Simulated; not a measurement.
**MnPd: course of a relaxation**

The calculation used DFT r2SCAN, scalar-relativistic, plane waves, PAW. Settings: 500 eV cutoff, 14×14×14 k-mesh, Gaussian smearing of 0.10 eV, collinear spin.

What was changed in CaPd: Ca → Mn on all its sites, cell and atoms relaxed.

With moments and this functional the run may sit in a state above the lowest one.

Input:

```yaml
crystal:
  lattice:
    - [3.1137908527, 0.0, 0.0]
    - [0.0, 3.1137908527, 0.0]
    - [0.0, 0.0, 3.1137908527]
  atoms:
    - { symbol: Mn, position: [0.0, 0.0, 0.0], spin: 4.57 }
    - { symbol: Pd, position: [0.5, 0.5, 0.5], spin: 0.4 }
basis:
  ecutwfc: 500
kpoints:
  mp_grid: { grid: [14, 14, 14] }
hamiltonian:
  xc: r2scan
scf:
  occupations: { method: gaussian, width: 0.1 }
output:
  forces: true
  stress: true
  eigenvalues: true
  populations: true
magnetization:
  spin_polarized: true
relax:
  adjacent_minimum: "off"
  f_tol: 0.01
  max_steps: 60
  cell: { stress_tol: 0.1 }
```

F is the free energy. Steps run on the plane waves of an earlier cell, but the last one, and at times one on the way, on a freshly chosen basis, so a repeated geometry can differ a little in energy.

Steps:

```tsv
step	F − F(1) (eV)	largest force component (eV/Å)	V (Å³/atom)	P (GPa)
1	0.0000	0.000	15.095	-0.45
2	-0.0003	0.000	15.027	0.19
3	-0.0003	0.000	15.047	0.00
4	-0.0001	0.000	15.047	0.00
```

Relaxed structure:

```cif
data_structure
_symmetry_space_group_name_H-M 'P 1'
_symmetry_Int_Tables_number 1
_cell_length_a 3.1105
_cell_length_b 3.1105
_cell_length_c 3.1105
_cell_angle_alpha 90.000
_cell_angle_beta 90.000
_cell_angle_gamma 90.000
_cell_volume 30.09
loop_
_atom_site_label
_atom_site_type_symbol
_atom_site_fract_x
_atom_site_fract_y
_atom_site_fract_z
_atom_site_occupancy
Mn1 Mn 0.00000 0.00000 0.00000 1
Pd1 Pd 0.50000 0.50000 0.50000 1
```

The structure is cubic, space group Pm-3m (No. 221). The conventional cell has a = 3.110 Å, b = 3.110 Å, c = 3.110 Å, α = 90.00°, β = 90.00°, γ = 90.00°. Around Mn (site symmetry m-3m) lie 8 Pd at 2.69 Å. Pd (site symmetry m-3m) has 8 Mn at 2.69 Å as nearest neighbours.

The run converged. The run took roughly 70 core-seconds.